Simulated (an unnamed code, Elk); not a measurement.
# Hf: Kohn–Sham core eigenvalues

```yaml
crystal:
  lattice:
    - [3.19670, 0.00000, 0.00000]
    - [-1.59835, 2.76842, 0.00000]
    - [0.00000, 0.00000, 5.05780]
  atoms:
    - { symbol: Hf, position: [0.33333, 0.66667, 0.25000] }
    - { symbol: Hf, position: [0.66667, 0.33333, 0.75000] }
```

Atoms are numbered in the order listed.

The cell is COD entry 9008501, as deposited and not checked against the literature; nothing was relaxed.

Method: DFT, PBE, all-electron APW+lo, Dirac cores, scalar-relativistic bands in Elk 11.2.3 with local patches.

The runs use a Γ-centred 12×12×7 k mesh, Fermi–Dirac smearing of 0.0544 eV, R·Kmax = 8 on the mean sphere radius, lmax = 10, no spin polarisation; the unnamed code's LAPW agrees with Elk's plain run of this crystal in finding no gap (where the two part, Elk's levels and gaps are left out).

Levels are Kohn–Sham eigenvalues in eV below the Fermi level. Cores are solved by the Dirac equation on point nuclei, without Breit or QED terms; the bands are scalar-relativistic. These are initial-state values: measured binding energies are usually larger (except deep s levels of the heaviest atoms), while splittings and shifts carry over better.

Hf1 (sphere radius 2.73 bohr, 70.25 e inside): 1s 65197.2, 2s 11138.8, 2p1/2 10637.2, 2p3/2 9445.2, 3s 2534.2, 3p1/2 2312.0, 3p3/2 2056.6, 3d3/2 1681.04, 3d5/2 1625.33, 4s 506.64, 4p1/2 415.65, 4p3/2 357.19, 4d3/2 207.77, 4d5/2 197.07

(1) What are the spin–orbit splittings of the core shells of Hf1?

Shifts from these values (positive: deeper below the Fermi level) under changes of the run:

| change | Hf1 1s (eV) | Hf1 4d5/2 (eV) |
| --- | --- | --- |
| functional LDA | ? | ? |
| functional PBEsol | -24.66 | -0.21 |
| volume scaled by 1.02 | +0.06 | +0.05 |
| volume scaled by 1.04 | +0.12 | +0.11 |
| volume scaled by 0.98 | -0.06 | -0.05 |
| volume scaled by 0.96 | -0.12 | -0.11 |
| volume scaled by 0.94 | -0.17 | -0.16 |
| volume scaled by 1.01 | +0.03 | +0.03 |
| volume scaled by 0.99 | -0.03 | -0.03 |
| volume scaled by 1.06 | +0.17 | +0.16 |

(2) Give the missing entry: row "functional LDA", column "Hf1 1s (eV)".

(3) Fill in "Hf1 4d5/2 (eV)" for the row "functional LDA".

Answers

(1) 2p 1192.0 eV, 3p 255.4 eV, 3d 55.7 eV, 4p 58.5 eV, 4d 10.7 eV.

(2) -56.22.

(3) -0.38.

Wall times with 2 atoms in the input: unnamed code, 24 s, on one thread of Arm Neoverse N1 or Intel Xeon 6975P-C (Granite Rapids), where recorded. Some hosts were shared, and the unnamed code was a development build.
